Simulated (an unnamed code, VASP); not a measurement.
Given: the input of a run of the unnamed code on InAs.

input.yaml

```yaml
crystal:
  lattice:
    - [4.3113997005, 0.0, 0.0]
    - [-2.1556998503, 3.7337816665, 0.0]
    - [0.0, 0.0, 7.08878558]
  atoms:
    - { symbol: In, position: [0.3333333333, 0.6666666667, 0.00058814] }
    - { symbol: In, position: [0.6666666667, 0.3333333333, 0.50058814] }
    - { symbol: As, position: [0.3333333333, 0.6666666667, 0.37491186] }
    - { symbol: As, position: [0.6666666667, 0.3333333333, 0.87491186] }
hamiltonian:
  xc: rpbe
  pseudopotentials: { kind: paw }
kpoints:
  mp_grid: { grid: [7, 7, 4] }
scf:
  occupations: { method: fermi_dirac, width: 0.05 }
output:
  forces: true
  stress: true
relax:
  f_tol: 0.01
  max_steps: 40
  cell: { stress_tol: 0.05 }
```

Potentials or basis: unnamed-code PAW.

Launch:

```bash
$ dft run input.yaml --threads 2 --pin off --max-ram 5632MiB --backend cpu --events-out ev --progress --plain --runs-dir out
```

Q: Set up the same calculation for VASP 6.6.1. Potentials there: VASP PAW PBE potentials, release 64 (In_d, As).

A: As run (the cutoff follows the program's own potentials):

File INCAR:

```
PREC = Accurate ; ENCUT = 600
EDIFF = 1E-7 ; ISMEAR = -1
SIGMA = 0.05 ; LREAL = False
LASPH = True ; NELM = 60
ALGO = Normal ; ISIF = 3
LWAVE = False ; LCHARG = False
GGA = RP ; IBRION = 2
NSW = 40 ; EDIFFG = -0.005
```

Contents of KPOINTS:

```
Automatic mesh
0
Gamma
  7 7 4
```

POSCAR

```
InAs
1.0
    4.3113997005      0.0000000000      0.0000000000
   -2.1556998503      3.7337816665      0.0000000000
    0.0000000000      0.0000000000      7.0887855800
In As
2 2
Direct
    0.3333333333      0.6666666667      0.0005881400
    0.6666666667      0.3333333333      0.5005881400
    0.3333333333      0.6666666667      0.3749118600
    0.6666666667      0.3333333333      0.8749118600
```

Potentials or basis: VASP PAW PBE potentials, release 64 (In_d, As).

Command:

```sh
$ cat potpaw_PBE.64/In_d/POTCAR potpaw_PBE.64/As/POTCAR > POTCAR
$ mpirun -np 1 vasp_std > vasp.out
```

Both were run:

|  | VASP | unnamed code | unnamed code less VASP |
| --- | --- | --- | --- |
| relaxed volume (Å³/atom) | 30.63 | 30.61 | -0.016 |
| relaxed cell length with the largest relative difference (Å) | 7.253 | 7.250 | -0.0032 |
| energy change over the relaxation (meV/atom) | -23 | -22 | +0.7 |

The two sets of potentials don't hold the same shells in valence.

Caveats: the PAW data sets were made with another functional, which shifts forces and pressure a little (VASP); the plane-wave basis is chosen anew once the cell has moved, so the energies of steps on either side of that aren't comparable (unnamed code); the PAW data sets come from PBE, with cores solved anew for the run's functional, which leaves a small shift of forces and pressure (unnamed code).

Run times:

|  | unnamed code | VASP |
| --- | --- | --- |
| wall time | 32 s | not given |
| run on | 2 threads | 1 core |
| processor | Intel Xeon at 2.5 GHz (Skylake/Cascade Lake) | Intel Xeon Platinum 8175M (Skylake/Cascade Lake) |
| launch command | `dft run input.yaml --threads 2 --pin off --max-ram 5632MiB --backend cpu --events-out ev --progress --plain --runs-dir out` | `mpirun -np 1 vasp_std > vasp.out` |

Each run was timed once on a shared host, so it is rough. The unnamed code's time covers its whole relaxation, of 5 steps. The unnamed code was a development build. These times show the scale of the cost.
